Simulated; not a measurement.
# Two runs on RbLaS2

Structure from Materials Project entry mp-9361 (possibly hypothetical), not relaxed further.

First run: DFT, PBE, PAW with the program's default frozen-core files, scalar-relativistic.

Command: `dft run input.yaml --threads 1 --pin off --max-ram 4096MiB --backend cpu --events-out ev --progress --plain --runs-dir out` The run took 39 s on 1 thread of Arm Neoverse V2, on a shared host.

```yaml
crystal:
  lattice:
    - [2.1567480275, 1.2451990543, 7.6590472146]
    - [-2.1567480275, 1.2451990543, 7.6590472146]
    - [0.0, -2.4903981085, 7.6590472146]
  atoms:
    - { symbol: Rb, position: [0.0, 0.0, 0.0] }
    - { symbol: La, position: [0.5, 0.5, 0.5] }
    - { symbol: S, position: [0.76696465, 0.76696465, 0.76696465] }
    - { symbol: S, position: [0.23303535, 0.23303535, 0.23303535] }
kpoints:
  mp_grid: { grid: [7, 7, 7] }
  band_path:
    path:
      - [0.0, 0.0, 0.0]
      - [0.5, 0.5, 0.5]
      - [0.8157120793, 0.1842879207, 0.5]
      - [0.5, -0.1842879207, 0.1842879207]
      - [0.5, 0.0, 0.0]
      - [0.0, 0.0, 0.0]
      - [0.3421439603, -0.3421439603, 0.0]
      - [0.6578560397, 0.0, 0.3421439603]
      - [0.5, 0.0, 0.5]
    npoints: 14
scf:
  occupations: { method: fermi_dirac, width: 0.02 }
hamiltonian:
  xc: pbe
  pseudopotentials: { kind: paw }
output:
  forces: true
  stress: true
  eigenvalues: true
  efg: { contact_densities: true }
  populations: true
  bader: true
  dos: { projected: true, de: 0.2, e_range: [-14, 8] }
  write_density: true
  write_potential: true
  elf: true
  volumetric_format: npy
```

Result: converged; pressure 0.30 GPa; largest force 0.037 eV/Å; gap on the k mesh 2.69 eV (the mesh can miss the band edges); 6 SCF iterations.

No spin–orbit coupling, which matters for the heavy atoms here.

The input is then changed:

```diff
@@ -10,5 +10,5 @@
     - { symbol: S, position: [0.23303535, 0.23303535, 0.23303535] }
 kpoints:
-  mp_grid: { grid: [7, 7, 7] }
+  mp_grid: { grid: [6, 6, 6] }
   band_path:
     path:
@@ -34,9 +34,3 @@
   efg: { contact_densities: true }
   populations: true
-  bader: true
-  dos: { projected: true, de: 0.2, e_range: [-14, 8] }
-  write_density: true
-  write_potential: true
-  elf: true
-  volumetric_format: npy
```

**Question.** What does the second run give?

**Answer.** It converged; energy at zero smearing 0.0 meV/atom from the first run; pressure 0.30 GPa; largest force 0.037 eV/Å; gap on the k mesh 2.65 eV; 6 SCF iterations.
